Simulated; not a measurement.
# CsBrF$_{6}$ (R-3)

Theory: DFT LDA, scalar-relativistic, plane waves, PAW.

Plane waves to 420 eV, a k mesh through Γ of 6×6×6 on the computed 8-atom cell and Gaussian smearing (0.02 eV); no spin polarisation.

The structure is relaxed at this level of theory with its symmetry kept. Whether it is the stable form of this composition wasn't checked.

```yaml
crystal:
  lattice:
    - [3.79592, 2.19158, 2.56606]
    - [-3.79592, 2.19158, 2.56606]
    - [0.00000, -4.38315, 2.56606]
  atoms:
    - { symbol: Cs, position: [0.50000, 0.50000, 0.50000] }
    - { symbol: Br, position: [0.00000, 0.00000, 0.00000] }
    - { symbol: F, position: [0.07701, 0.80700, 0.68833] }
    - { symbol: F, position: [0.68833, 0.07701, 0.80700] }
    - { symbol: F, position: [0.80700, 0.68833, 0.07701] }
    - { symbol: F, position: [0.92299, 0.19300, 0.31167] }
    - { symbol: F, position: [0.31167, 0.92299, 0.19300] }
    - { symbol: F, position: [0.19300, 0.31167, 0.92299] }
```

```
Space group                                                                                                                                 : R-3 (No. 148)
Volume per atom                                                                                                                             : 16.01 Å³
Formation energy from the elements' standard states (Br, Hg as crystals; uncorrected)                                                       : -1.762 eV/atom
Kohn–Sham band gap                                                                                                                          : 4.03 eV, direct at L
Löwdin character of the top 1 eV of the valence band                                                                                        : F 2p 77 %, Br 4s 19 %
Löwdin character of the lowest 1 eV of the conduction band                                                                                  : Br 4p 51 %, F 2p 43 %
Electron masses at the edge by Cartesian direction of the standard setting (m_e; degenerate bands sorted by energy; no spin-orbit coupling) : x: 2.0; y: 3.0; z: 2.4
Hole masses at the edge by Cartesian direction of the standard setting (m_e; degenerate bands sorted by energy; no spin-orbit coupling)     : x: 2.6; y: 1.8; z: 5.4
Bulk modulus                                                                                                                                : 20.5 GPa
Its pressure derivative                                                                                                                     : 8.3
Bader charges (e)                                                                                                                           : Cs (1 in the cell) 0.95, Br (1 in the cell) 2.37, F (6 in the cell) -0.55
```

Spin-orbit coupling is left out, which matters for the bands of heavy elements.

Cost: 8 runs of about 5.9 core-minutes in all, on Oxide Virtual Turin-like Processor (Zen 5) (shared hosts).